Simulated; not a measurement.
TlF: convergence with ecutfock ratio

Crystal: TlF.

```
CELL_PARAMETERS angstrom
-1.90200 1.90200 3.06000
1.90200 -1.90200 3.06000
1.90200 1.90200 -3.06000
ATOMIC_POSITIONS crystal
Tl 0.00000 0.00000 0.00000
F 0.50000 0.50000 0.00000
```

```yaml
Program: an electronic-structure code
Task: convergence study
Functional: HSE06
Potentials_or_basis: built-in PAW
Cutoff: 420 eV
Density_cutoff: 1680 eV
k_mesh: 5 × 5 × 5
Occupations: gaussian, width 0.05 eV
Spin: no spin polarisation
```

These are the settings of the first run; the series varies ecutfock ratio, with any setting tied to it.

Hardware: 2 threads of Intel(R) Xeon(R) Processor @ 2.50GHz (Skylake/Cascade Lake), with other jobs on the host.

Problem. The values tried are 1, 2, 3, 4, loosest first. From which on does the energy stay within 1 meV/atom of the tightest run that finished?

Solution. From 2 on.

```
ecutfock ratio  energy less the tightest run, at zero smearing (meV/atom)  SCF cycles  CPU time (s)  peak memory (GiB)
             1                                                      69.29          11            50               0.78
             2                                                       0.89          11            58               0.83
             3                                                       0.01          11            64               0.92
             4                                                       0.00          11            66               0.97
```

The tightest run that finished is the yardstick and may itself not be fully converged.

Caveat, for the tightest run too: the k mesh is coarse (spacing up to 0.47 Å⁻¹), so the values aren't converged, least of all with exact exchange.
